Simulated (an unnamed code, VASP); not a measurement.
# Two plane-wave programs on MgTe

```
Te Mg
1.0
     4.52000    0.00000    0.00000
    -2.26000    3.91443    0.00000
     0.00000    0.00000    7.33000
Te Mg
2 2
Direct
  0.66667 0.33333 0.88500
  0.33333 0.66667 0.38500
  0.66667 0.33333 0.50000
  0.33333 0.66667 0.00000
```

Alike in both runs: task band structure; functional PBE; k mesh 7 × 7 × 4; occupations fermi-dirac, width 0.05 eV; no spin polarisation.

|  | VASP | unnamed code |
| --- | --- | --- |
| version | VASP 6.6.1 | unnamed code |
| potentials or method | VASP PAW PBE potentials, release 54 (Te, Mg) | unnamed-code PAW |
| plane-wave cutoff (eV) | 500 | 420 |
| valence electrons in the cell | 16 | 52 |

VASP gave:

- gap on the k mesh at the Fermi level (eV): 2.55
- least direct gap on the mesh (eV): 2.55
- gap along the band path (eV): 2.55
- pressure (GPa): 2.4
- largest component of the traceless stress (GPa): 0.92
- rms of the force components (eV/Å): 0.136

Problem. Estimate the unnamed code's values.

Solution. gap on the k mesh at the Fermi level (eV): 2.56; least direct gap on the mesh (eV): 2.56; gap along the band path (eV): 2.56; pressure (GPa): 2.4; largest component of the traceless stress (GPa): 0.92; rms of the force components (eV/Å): 0.135.

Atom by atom the forces differ by 0.001 eV/Å (rms over components). With one functional, cell and mesh, what is left measures potentials, basis and numerics. The two sets of potentials don't hold the same shells in valence.

Caveats: spin-orbit coupling is left out, which moves the levels of the heavy elements. PBE gaps usually lie below the measured ones, often by a third to a half.

How long it took:

|  | VASP | unnamed code |
| --- | --- | --- |
| wall time | not given | 24 s |
| run on | 1 core | 1 thread |
| processor | Intel Xeon Platinum 8559C (Emerald Rapids) | Intel Xeon at 2.3 GHz |
| launch command | `mpirun -np 1 vasp_std > vasp.out` | `dft run input.yaml --threads 1 --pin off --max-ram 3584MiB --backend cpu --events-out ev --progress --plain --runs-dir out` |

Each time is that of a single run on a shared host, so it is rough. A time includes anything else that the run computed. The unnamed code was a development build.
